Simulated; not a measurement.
LiPb:

```xyz
2
Lattice="2.4935 1.4396 2.0627 -2.4935 1.4396 2.0627 0.0000 -2.8792 2.0627" Properties=species:S:1:pos:R:3 pbc="T T T"
Pb    0.0000    0.0000    0.0000
Li    0.0000    0.0000    3.0940
```

Base run:

```yaml
Program: an electronic-structure code
Functional: revPBE
Potentials_or_basis: all-electron LAPW, scalar-relativistic
Cutoff: 149 eV (chosen from the basis error)
Basis_error_allowed: 0.001 eV/atom
k_mesh: 8 × 8 × 8
Occupations: fermi-dirac, width 0.05 eV
Spin: no spin polarisation
```

Its results: pressure 2.0 GPa.

Q: After a change of settings the same cell gave: pressure -1.1 GPa. Which change was it?
A. functional from revPBE to BLYP
B. functional from revPBE to LDA
C. functional from revPBE to RPBE
D. functional from revPBE to PBEsol; k mesh from 8 × 8 × 8 to 6 × 6 × 6

A: D.

Caveats: the k mesh is thin for a metal, which can move the energy by tens of meV per atom (some runs).

Runs at the PBE level aren't shown here.

Cost: 6 timed runs behind this (inputs of 2 atoms) took 6.9 to 13 s of wall time each (median 12 s), on one thread of Arm Neoverse V1. The hosts were shared, and the program was a development build.
